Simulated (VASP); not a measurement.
# HRh (Fm-3m) in VASP: further runs

Aim: see how the results for HRh move with the level of theory and the settings. Levels: PBEsol, PW91, PBE. Tasks: single point, molecular dynamics.

Program: VASP 6.6.1. These are calculated values, not measurements. Logs are shortened: lines on timing, memory, paths and dates and some standing lists are left out, and cuts for length are marked.

## 1. The structure

The structure is cubic, space group Fm-3m (No. 225). Conventional cell: a = 4.025 Å, b = 4.025 Å, c = 4.025 Å, α = 90.00°, β = 90.00°, γ = 90.00°. Around Rh (site symmetry m-3m) lie 6 H at 2.01 Å. H (site symmetry m-3m) is surrounded by 6 Rh at 2.01 Å.

The cell comes from a database or a generator and needn't be the stable form of this composition.

## 2. Single point, PBEsol

Contents of run.py:

```python
from ase.calculators.vasp import Vasp
from ase.dft.bandgap import bandgap
from ase.io import read

atoms = read('HRh.xyz')
calc = Vasp(
    directory='calc',
    xc='pbesol',
    pp='PBE',
    setups='materialsproject',
    prec='Accurate',
    encut=520,
    ediff=1e-07,
    ismear=0,
    sigma=0.02,
    lreal=False,
    lasph=True,
    nelm=80,
    algo='Fast',
    isif=2,
    lwave=False,
    lcharg=False,
    kpts=[11, 11, 11],
    gamma=True,
    nbands=15,
)
atoms.calc = calc

print('energy (eV):', atoms.get_potential_energy())
print('free energy (eV):', atoms.get_potential_energy(force_consistent=True))
print('forces (eV/A):')
print(atoms.get_forces())
print('stress (eV/A^3, Voigt):', atoms.get_stress())
print('Fermi level (eV):', calc.get_fermi_level())
gap, top, bottom = bandgap(calc)
print('band gap (eV):', gap, 'from (spin, k, band)', top, 'to', bottom)
```

Contents of HRh.xyz:

```xyz
2
Lattice="0.0000000000 2.0124788818 2.0124788818 2.0124788818 0.0000000000 2.0124788818 2.0124788818 2.0124788818 0.0000000000" Properties=species:S:1:pos:R:3 pbc="T T T"
Rh     0.0000000000      0.0000000000      0.0000000000
H      2.0124788818      2.0124788818      2.0124788818
```

Potentials or basis: VASP PAW PBE potentials, release 64 (Rh_pv, H).

Command:

```console
> python run.py
```

The log of the run:

```text
energy (eV): -11.4590188
free energy (eV): -11.4592301
forces (eV/A):
[[ 0. -0. -0.]
 [-0.  0.  0.]]
stress (eV/A^3, Voigt): [ 0.04203058  0.04203058  0.04203058  0.         -0.         -0.        ]
Fermi level (eV): 10.56819281
band gap (eV): 0.0 from (spin, k, band) (None, None, None) to (None, None, None)
```

OUTCAR:

```text
ENCUT = 520.000000
   EDIFF = 1.00e-07
   GGA = PS
   PREC = Accurate
   ISIF = 2
   ISMEAR = 0
   NELM = 80
   LASPH = .TRUE.
   LREAL = .FALSE.

 ion  position               nearest neighbor table
   1  0.000  0.000  0.000-   2 2.01   2 2.01   2 2.01   2 2.01   2 2.01   2 2.01
   2  0.500  0.500  0.500-   1 2.01   1 2.01   1 2.01   1 2.01   1 2.01   1 2.01

  LATTYP: Found a face centered cubic cell.
 ALAT       =     4.0249577636

  Lattice vectors:

 A1 = (   0.0000000000,   2.0124788818,   2.0124788818)
 A2 = (   2.0124788818,   0.0000000000,   2.0124788818)
 A3 = (   2.0124788818,   2.0124788818,   0.0000000000)

Analysis of symmetry for initial positions (statically):
=====================================================================
 Subroutine PRICEL returns:
 Original cell was already a primitive cell.

 Routine SETGRP: Setting up the symmetry group for a
 face centered cubic supercell.

 Subroutine GETGRP returns: Found 48 space group operations
 (whereof 48 operations were pure point group operations)
 out of a pool of 48 trial point group operations.

The static configuration has the point symmetry O_h .

Analysis of symmetry for dynamics (positions and initial velocities):
=====================================================================
 Subroutine PRICEL returns:
 Original cell was already a primitive cell.

 Routine SETGRP: Setting up the symmetry group for a
 face centered cubic supercell.

 Subroutine GETGRP returns: Found 48 space group operations
 (whereof 48 operations were pure point group operations)
 out of a pool of 48 trial point group operations.

The dynamic configuration has the point symmetry O_h .

 Subroutine INISYM returns: Found 48 space group operations
[... 141 lines left out ...]
  ext. energy  EPLUGINS =         0.00000000
  ---------------------------------------------------
  free energy    TOTEN  =       -11.45923010 eV

  energy without entropy =      -11.45880750  energy(sigma->0) =      -11.45901880

 E-fermi :  10.5682     XC(G=0): -13.7892

 val. band max:       10.5499473924   @ k =  -0.4545   0.1818   0.0000
 cond. band min:      10.5824743418   @ k =  -0.3636   0.3636   0.1818
 fundamental gap:      0.0325269494
 Fermi energy:        10.5681928057

 k-point     1 :       0.0000    0.0000    0.0000
  band No.  band energies     occupation
      1     -35.6235      2.00000
      2     -35.6235      2.00000
      3     -35.6235      2.00000
      4      -0.2635      2.00000
      5       7.7164      2.00000
      6       7.7164      2.00000
      7       7.7164      2.00000
      8       9.2537      2.00000
      9       9.2537      2.00000
     10      22.1334      0.00000
     11      25.5263      0.00000
     12      27.3550      0.00000
     13      27.3550      0.00000
     14      27.3550      0.00000
[... 401 lines left out ...]
      2     -35.7247      2.00000
      3     -35.6534      2.00000
      4       2.1230      2.00000
      5       6.8990      2.00000
      6       7.2842      2.00000
      7       8.3563      2.00000
      8       8.6659      2.00000
      9      10.4513      2.00000
     10      18.0187      0.00000
     11      24.1748      0.00000
     12      27.1554      0.00000
     13      29.2511      0.00000
     14      31.5497      0.00000
     15      31.6924      0.00000

 [... further k-points ...]

------------------------ aborting loop because EDIFF is reached ----------------------------------------

  FORCE on cell =-STRESS in cart. coord.  units (eV):
  Direction    XX          YY          ZZ          XY          YZ          ZX
  --------------------------------------------------------------------------------------
  -------------------------------------------------------------------------------------
  Total       -0.6851556     -0.6851556     -0.6851556      0.0000000     -0.0000000      0.0000000
  in kB      -67.3404189    -67.3404189    -67.3404189      0.0000000     -0.0000000      0.0000000
  external PRESSURE =     -67.3404189 kB  Pullay stress =       0.0000000 kB

 VOLUME and BASIS-vectors are now :
 -----------------------------------------------------------------------------
  energy-cutoff  :      520.00
  volume of cell :       16.30
      direct lattice vectors                 reciprocal lattice vectors
     0.000000000  2.012478882  2.012478882    -0.248449812  0.248449812  0.248449812
     2.012478882  0.000000000  2.012478882     0.248449812 -0.248449812  0.248449812
     2.012478882  2.012478882  0.000000000     0.248449812  0.248449812 -0.248449812

 POSITION                                       TOTAL-FORCE (eV/Angst)
 -----------------------------------------------------------------------------------
      0.00000      0.00000      0.00000         0.000000     -0.000000     -0.000000
      2.01248      2.01248      2.01248        -0.000000      0.000000      0.000000
 -----------------------------------------------------------------------------------
    total drift:                                0.000000     -0.000000     -0.000000

  FREE ENERGIE OF THE ION-ELECTRON SYSTEM (eV)
  ---------------------------------------------------
  free  energy   TOTEN  =       -11.4592301045 eV

  energy  without entropy=      -11.4588075007  energy(sigma->0) =      -11.45901880
```

INCAR:

```text
ENCUT = 520.000000
SIGMA = 0.020000
EDIFF = 1.00e-07
ALGO = Fast
GGA = PS
PREC = Accurate
ISIF = 2
ISMEAR = 0
NBANDS = 15
NELM = 80
LASPH = .TRUE.
LCHARG = .FALSE.
LWAVE = .FALSE.
LREAL = .FALSE.
```

Run time: 20 s. Hardware: 1 thread of AMD EPYC 7R13 (Zen 3), shared host; peak memory 0.11 GiB.

What came out:

| Quantity | Value |
| --- | --- |
| Free energy | -11.4592 eV |
| Pressure | -6.7 GPa |
| Band gap on the k mesh | none (metal or under the smearing width) |

Caveat: the PAW data sets were made with another functional, which shifts forces and pressure a little.

## 3. Molecular dynamics, PW91 (atoms moved at random, drawn with an rms of 0.05 Å)

Contents of INCAR:

```
PREC = Normal
ENCUT = 300
EDIFF = 1E-5
ISMEAR = -1
SIGMA = 0.1
LREAL = Auto
LASPH = T
NELM = 80
ALGO = Fast
ISIF = 2
LWAVE = F
LCHARG = F
GGA = 91
IBRION = 0
NSW = 50
POTIM = 0.5
TEBEG = 1500
TEEND = 1500
ISYM = 0
NELMIN = 4
RANDOM_SEED = 632319 0 0
MDALGO = 1
ANDERSEN_PROB = 0.0
```

Contents of KPOINTS:

```
regular mesh
0
Gamma
  2 2 2
```

Contents of POSCAR:

```
HRh
1.0
    0.0000000000      4.0249577636      4.0249577636
    4.0249577636      0.0000000000      4.0249577636
    4.0249577636      4.0249577636      0.0000000000
Rh H
8 8
Cartesian
    4.0309247635      3.9916472131      7.9867377777
    6.0434036453      6.0041260949      7.9867377777
    2.0184458817      3.9916472131      5.9742588959
    4.0309247635      6.0041260949      5.9742588959
    4.0309247635      1.9791683313      5.9742588959
    6.0434036453      3.9916472131      5.9742588959
    2.0184458817      1.9791683313      3.9617800141
    4.0309247635      3.9916472131      3.9617800141
    2.0348033100      1.9874899315      1.9933683823
    4.0472821918      3.9999688133      1.9933683823
    4.0472821918      1.9874899315      4.0058472641
    6.0597610736      3.9999688133      4.0058472641
    2.0348033100      3.9999688133      4.0058472641
    4.0472821918      6.0124476951      4.0058472641
    4.0472821918      3.9999688133      6.0183261459
    6.0597610736      6.0124476951      6.0183261459
```

Potentials or basis: VASP PAW PBE potentials, release 64 (Rh_pv, H_s).

Command:

```console
> cat potpaw_PBE.64/Rh_pv/POTCAR potpaw_PBE.64/H_s/POTCAR > POTCAR
> mpirun -np 1 vasp_std > vasp.out
```

Wall time 12 min (1 thread of AMD EPYC 7R13 (Zen 3), shared host); peak memory 0.17 GiB.

The path:
| step | potential energy change (eV) | largest force (eV/Å) | pressure (GPa) | volume (Å³) | temperature (K) |
| --- | --- | --- | --- | --- | --- |
| 1 | 0.0000 | 0.0073 | 2.80 | 130.41 | 1500 |
| 3 | 0.0142 | 0.0954 | 2.99 | 130.41 | 1493 |
| 5 | 0.0615 | 0.2428 | 3.37 | 130.41 | 1468 |
| 7 | 0.1538 | 0.5163 | 4.13 | 130.41 | 1420 |
| 9 | 0.3081 | 0.9804 | 5.13 | 130.41 | 1341 |
| 11 | 0.5333 | 1.6514 | 6.40 | 130.41 | 1225 |
| 13 | 0.8120 | 2.4313 | 7.79 | 130.41 | 1081 |
| 15 | 1.0856 | 3.0525 | 9.06 | 130.41 | 941 |
| 17 | 1.2758 | 3.2032 | 9.99 | 130.41 | 843 |
| 19 | 1.3417 | 2.7933 | 10.44 | 130.41 | 809 |
| 21 | 1.3057 | 2.0562 | 10.48 | 130.41 | 827 |
| 23 | 1.2159 | 1.8424 | 10.22 | 130.41 | 873 |
| 25 | 1.1060 | 1.8020 | 9.79 | 130.41 | 930 |
| 27 | 0.9905 | 1.6848 | 9.27 | 130.41 | 989 |
| 29 | 0.8759 | 1.4941 | 8.71 | 130.41 | 1048 |
| 31 | 0.7689 | 1.2389 | 8.16 | 130.41 | 1104 |
| 33 | 0.6781 | 1.1892 | 7.66 | 130.41 | 1150 |
| 35 | 0.6125 | 1.2561 | 7.26 | 130.41 | 1184 |
| 37 | 0.5806 | 1.3044 | 7.00 | 130.41 | 1201 |
| 39 | 0.5901 | 1.3418 | 6.94 | 130.41 | 1196 |
| 41 | 0.6475 | 1.4172 | 7.07 | 130.41 | 1166 |
| 43 | 0.7547 | 1.6313 | 7.45 | 130.41 | 1111 |
| 45 | 0.8991 | 2.0593 | 7.96 | 130.41 | 1037 |
| 47 | 1.0454 | 2.6309 | 8.51 | 130.41 | 962 |
| 49 | 1.1485 | 2.8332 | 8.95 | 130.41 | 909 |
| 50 | 1.1765 | 2.7522 | 9.11 | 130.41 | 894 |

Caveat: the k mesh is coarse (spacing up to 0.68 Å⁻¹), so the values aren't converged; the cutoff is under 1.25 times the usual one of these potentials, so pressure, stress and relaxed cells hold a basis-set (Pulay) error; the PAW data sets were made with another functional, which shifts forces and pressure a little.

## 4. Single point, PBE

Contents of INCAR:

```
ALGO = Normal
EDIFF = 1E-6
ENCUT = 400
GGA = PE
ISIF = 2
ISMEAR = 0
LASPH = True
LCHARG = False
LREAL = False
LWAVE = False
NBANDS = 12
NELM = 100
PREC = Accurate
SIGMA = 0.02
```

Contents of KPOINTS:

```
k-points
0
Gamma
  6 6 6
```

Contents of POSCAR:

```
HRh
1.0
    0.0000000000      2.0124788818      2.0124788818
    2.0124788818      0.0000000000      2.0124788818
    2.0124788818      2.0124788818      0.0000000000
Rh H
1 1
Direct
    0.0000000000      0.0000000000      0.0000000000
    0.5000000000      0.5000000000      0.5000000000
```

Potentials or basis: VASP PAW PBE potentials, release 64 (Rh_GW, H_GW).

Command:

```console
> cat potpaw_PBE.64/Rh_GW/POTCAR potpaw_PBE.64/H_GW/POTCAR > POTCAR
> mpirun -np 1 vasp_std > vasp.out
```

Wall time 19 s (1 thread of Intel Xeon Platinum 8175M at 2.50GHz (Skylake/Cascade Lake), shared host); peak memory 0.13 GiB.

It converged, with:

```
Free energy            : -10.6125 eV
Pressure               : -0.1 GPa
Band gap on the k mesh : none (metal or under the smearing width)
```

Levels at points of the mesh, in eV from the Fermi level:
```
           k point  band 3  band 4  band 5  band 6  band 7  band 8
(0.00, 0.00, 0.00)   -2.85   -2.85   -1.34   -1.34   11.43   14.90
(0.50, 0.00, 0.00)   -3.19   -3.19    0.00    0.00    5.95    9.66
(0.50, 0.50, 0.00)   -0.12    0.42    0.42    1.49    5.73    9.96
```

Caveat: the k mesh is coarse (spacing up to 0.45 Å⁻¹), so the values aren't converged.

## 5. The reference run

An earlier run on the cell as given: functional PBE; potentials or basis VASP PAW PBE potentials, release 64 (Rh_pv, H); cutoff 520 eV; k mesh 11 × 11 × 11; occupations fermi-dirac, width 0.05 eV; no spin polarisation.

* Pressure: 2.4 GPa
* Band gap on the k mesh: none (metal or under the smearing width)

## 6. Overview

| task | level | potentials or basis | cell | k mesh | cutoff (eV) | smearing | supercell matrix | temperature | mesh quality | gap on the mesh (eV) | pressure (GPa) |
| --- | --- | --- | --- | --- | --- | --- | --- | --- | --- | --- | --- |
| single point | PBEsol | VASP PAW PBE potentials, release 64 (Rh_pv, H) | as given | 11 × 11 × 11 | 520 | gaussian 0.02 eV | - | - | not flagged | none | -6.7 |
| molecular dynamics | PW91 | VASP PAW PBE potentials, release 64 (Rh_pv, H_s) | atoms moved at random, drawn with an rms of 0.05 Å | 2 × 2 × 2 | 300 | fermi-dirac 0.1 eV | [2, 0, 0, 0, 2, 0, 0, 0, 2] | 1500 | coarse | - | - |
| single point | PBE | VASP PAW PBE potentials, release 64 (Rh_GW, H_GW) | as given | 6 × 6 × 6 | 400 | gaussian 0.02 eV | - | - | coarse | none | -0.1 |
| single point | PBE | VASP PAW PBE potentials, release 64 (Rh_pv, H) | as given | 11 × 11 × 11 | 520 | fermi-dirac 0.05 eV | - | - | not flagged | none | 2.4 |

Alike in all rows: no spin polarisation.

Caveats: some runs use coarse meshes; the PAW data sets were made with another functional, which shifts forces and pressure a little (some runs); the cutoff is under 1.25 times the usual one of these potentials, so pressure, stress and relaxed cells hold a basis-set (Pulay) error (some runs).

Absolute energies hang on the potentials; compare differences alone.
